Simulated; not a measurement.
The system is TiP.

```
CELL_PARAMETERS angstrom
4.23391 0.00000 0.00000
-2.11696 3.66667 0.00000
0.00000 0.00000 4.87092
ATOMIC_POSITIONS crystal
Ti 0.33333 0.66667 0.25000
Ti 0.66667 0.33333 0.75000
P 0.66667 0.33333 0.25000
P 0.33333 0.66667 0.75000
```

The cell comes from a database or a generator and needn't be the stable form of this composition.

| Quantity | Value |
| --- | --- |
| Program | unnamed code |
| Task | relaxation of cell and atoms |
| Functional | PBE0 |
| Potentials or basis | built-in PAW |
| Cutoff | 420 eV (not typed: the program's choice for these potentials) |
| k mesh | 4 × 4 × 4 |
| Occupations | fermi-dirac, width 0.05 eV |
| Spin | no spin polarisation |

At the start: volume 18.90 Å³/atom.

Question: Where does the relaxation end?

Answer: It ends after 4 steps and the volume is 18.43 Å³/atom (-2.5 %); space group P6_3/mmc (No. 194, to 0.05 Å).

The path:
| step | energy change (eV) | largest force (eV/Å) | volume (Å³) |
| --- | --- | --- | --- |
| 1 | 0.0000 | 0.0000 | 75.62 |
| 2 | -0.0184 | 0.0000 | 73.82 |
| 3 | -0.0186 | 0.0000 | 73.71 |
| 4 | -0.0183 | 0.0000 | 73.71 |

Final structure:
```
Ti P
1.0
     4.20178    0.00000    0.00000
    -2.10089    3.63885    0.00000
     0.00000    0.00000    4.82061
Ti P
2 2
Direct
  0.33333 0.66667 0.25000
  0.66667 0.33333 0.75000
  0.66667 0.33333 0.25000
  0.33333 0.66667 0.75000
```

Caveat: the k mesh is coarse (spacing up to 0.43 Å⁻¹), so the values aren't converged, least of all with exact exchange; the plane-wave basis is chosen anew once the cell has moved, so the energies of steps on either side of that aren't comparable; the PAW data sets come from PBE, with cores solved anew for the run's functional, which leaves a small shift of forces and pressure.

Run time: the PBE0 cell relaxation behind this (4 atoms in its input) took 1.8 min of wall time on one NVIDIA H100 GPU, with 2 threads of AMD EPYC 7R13 (Zen 3). The host was shared, so the time is rough. The program was a development build.
